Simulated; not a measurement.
SCF questions for Ni

Ni is taken as an experimental structure (space group Fm-3m), 1 atom in the cell. Source: COD entry 2100652, which need not be the ambient phase.

```
CELL_PARAMETERS angstrom
0.00000 1.76993 1.76993
1.76993 0.00000 1.76993
1.76993 1.76993 0.00000
ATOMIC_POSITIONS crystal
Ni 0.00000 0.00000 0.00000
```

Site labels below count the atoms in this order, from 1.

These are results of a development build ahead of 0.2.0, DFT, PBE, PAW, plane waves, scalar-relativistic, not measurements.

```yaml
plane_wave_cutoff: 420 eV
k_point_mesh: 15×15×15 (Γ-centred)
occupations: Fermi–Dirac smearing, 0.1 eV
spin: collinear, starting moments Ni1 2.00 μB
```

Moments by site are taken inside atomic spheres; the rest lies between them.

The starting density is a sum of atomic densities. β is the mixing step of the charge; the magnetisation has a step of its own, which the program sets unless it is named.

A small moment in a metal is sensitive to the mesh and the smearing. With one magnetic atom in the cell its copies can only be parallel; orders in a larger cell may lie lower. Only one magnetic start was run, with no search, so the state need not be the lowest.

Default run: converged in 9 iterations, spin-polarised, site moments Ni1 0.68 μB, total 0.64 μB per cell, no gap on the k-mesh. The search for lower states is off, and runs that name a mixer don't switch to direct minimisation.

Question: What happens with Broyden, β 0.3, history 2, no preconditioner (limit 100 iterations)?

Answer: Converged in 15 iterations: the same free energy.

Question: What happens with Gaussian smearing, width 0.3 eV (limit 100 iterations)?

Answer: Converged in 9 iterations: free energy shifted by -9.9 meV/atom, zero-width estimate shifted by -0.2 meV/atom, pressure -2.9 GPa against -3.1.

Question: Outcome with linear mixing, β 0.7, no preconditioner (limit 100 iterations)?

Answer: Not converged after 100 iterations. The run falls into a cycle of 2 steps and the residual stays around 5e+02 eV: the energy estimate swings by 110 eV, as each step overshoots and the next one undoes it.

Question: What happens with Anderson, β 1.0, history 2, no preconditioner (limit 100 iterations)?

Answer: Converged in 35 iterations: the same free energy.

Question: Change to Fermi–Dirac width 0.001 eV, no switch to direct minimisation (limit 100 iterations). Does it converge, and to what?

Answer: Converged in 9 iterations: free energy shifted by +27.0 meV/atom, zero-width estimate shifted by +0.6 meV/atom, pressure -3.4 GPa against -3.1.

Question: Rank these settings by the iterations they needed, fewest first.
A. default SCF settings
B. Broyden, β 0.3, history 8, no preconditioner
C. Broyden, β 1.0, history 3, no preconditioner
D. Anderson, β 1.0, history 2, no preconditioner
E. Anderson, β 0.02, history 12, no preconditioner

Answer: A (9), B (15), C (18), E (28), D (35).

Cost: 9 timed runs behind this (1 unconverged or failed) lasted 2 to 29 s of wall time each (median 2.9 s), on 2 threads of Arm Neoverse V1. Launch command: `dft run input.yaml --threads 2 --pin off --max-ram 5120MiB --backend cpu --events-out ev --progress --plain --runs-dir out`. The hosts were shared, so the times are rough.
